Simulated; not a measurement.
# Does relaxation matter for the field gradients of K2Te with Ca replacing K?

Start: a supercell of K2Te (antifluorite type, Fm-3m) built from an entry of the Crystallography Open Database (COD), with all atoms left at the host's positions.

Space group F-43m (No. 216); a = 16.3040 Å.

```csv
site,Wyckoff,site symmetry,x,y,z
Ca,4a,-43m,0.5000,0.0000,0.5000
K2,24g,2.mm,0.7500,0.0000,0.7500
K8,4b,-43m,0.0000,0.5000,0.0000
K9,4d,-43m,0.7500,0.7500,0.7500
K10,24f,2.mm,0.0000,0.7500,0.0000
K16,4c,-43m,0.2500,0.2500,0.2500
Te17,16e,.3m,0.3750,0.1250,0.3750
Te20,16e,.3m,0.8750,0.8750,0.6250
```

One atom of each set is listed; the run and its k-mesh use a cell of 24 atoms with edges of 11.53, 11.53, 11.53 Å.

Computed with an electronic-structure code: DFT, PBE, plane waves and PAW, scalar-relativistic, 420 eV cutoff, Γ-centred 2×2×2 k-points, Fermi–Dirac smearing 0.01 eV, cell charge +1.

The largest force at the start is 0.80 eV/Å. Relaxing the ions at fixed cell moves them by 0.290 Å at most (atom 18, Te) and 0.132 Å rms. End positions:

Ca (0.5000, 0.0000, 0.5000)
K2 (0.7500, 0.9960, 0.7500)
K8 (0.0000, 0.5000, 0.0000)
K9 (0.7500, 0.7500, 0.7500)
K10 (0.0000, 0.7442, 0.0000)
K16 (0.2500, 0.2500, 0.2500)
Te17 (0.3853, 0.1147, 0.3853)
Te20 (0.8752, 0.8752, 0.6248)

| site | moved (Å) | first shell before | first shell after | V_zz before (10²¹ V/m²) | η before |
| --- | --- | --- | --- | --- | --- |
| Ca | 0.000 | 4 Te at 3.53 Å, 6 K at 4.08 Å | 4 Te at 3.24 Å | 0.00 | – |
| K2 | 0.066 | 4 Te at 3.53 Å, 6 K at 4.08 Å | 4 Te at 3.49–3.67 Å, 6 K at 4.01–4.14 Å | -0.31 | 0.03 |
| K10 | 0.094 | 4 Te at 3.53 Å, 1 Ca at 4.08 Å, 5 K at 4.08 Å | 4 Te at 3.47–3.51 Å, 5 K at 3.98–4.08 Å, 1 Ca at 4.17 Å | 0.26 | 0.94 |
| Te17 | 0.290 | 7 K at 3.53 Å, 1 Ca at 3.53 Å | 1 Ca at 3.24 Å, 7 K at 3.51–3.82 Å | 16.35 | 0.00 |
| Te20 | 0.004 | 8 K at 3.53 Å | 8 K at 3.47–3.53 Å | -1.95 | 0.00 |

Problem. What are V_zz and η after the relaxation?

Solution. 

```json
{"site": "Ca", "V_zz after": "0.00", "η after": "–", "change of V_zz": "0.00"}
{"site": "K2", "V_zz after": "-0.69", "η after": "0.56", "change of V_zz": "-0.38"}
{"site": "K10", "V_zz after": "0.82", "η after": "0.00", "change of V_zz": "+0.56"}
{"site": "Te17", "V_zz after": "10.04", "η after": "0.00", "change of V_zz": "-6.31"}
{"site": "Te20", "V_zz after": "-0.016", "η after": "0.00", "change of V_zz": "+1.93"}
```

The largest change of V_zz is on Te17, from 16.35 to 10.04. In per cent, |V_zz| changes by -99 to -39 on Te (all sites that start above 0.5). Where |V_zz| stays above 0.1, η moves most on K10, from 0.94 to 0.00. Other sites without a gradient aren't listed.

The defect repeats with the cell of 24 atoms, so it feels its images: sites between two images don't show the values beside a lone defect, and zeros or small values of η there can come from the images' arrangement. A uniform background compensates the cell's charge. Without spin–orbit coupling the gradients at and beside Te can be off by some per cent, at some sites by more.
Before: The neighbours have not yet relaxed around the defect (largest force 0.80 eV/Å), so a real crystal will differ.
After: The relaxation keeps the site symmetry -43m of the start, so the impurity can't leave its site; a start off the site could end lower.

Cost: of two timed runs behind this (inputs of 24 atoms), the shorter took 52 s of wall time and the longer 1.8 min, on one thread of Arm Neoverse V2. Launch command: `dft run input.yaml --threads 1 --pin off --max-ram 3072MiB --backend cpu --events-out ev --progress --plain --runs-dir out`. The machines were shared, so the times are rough. The program was a development build.
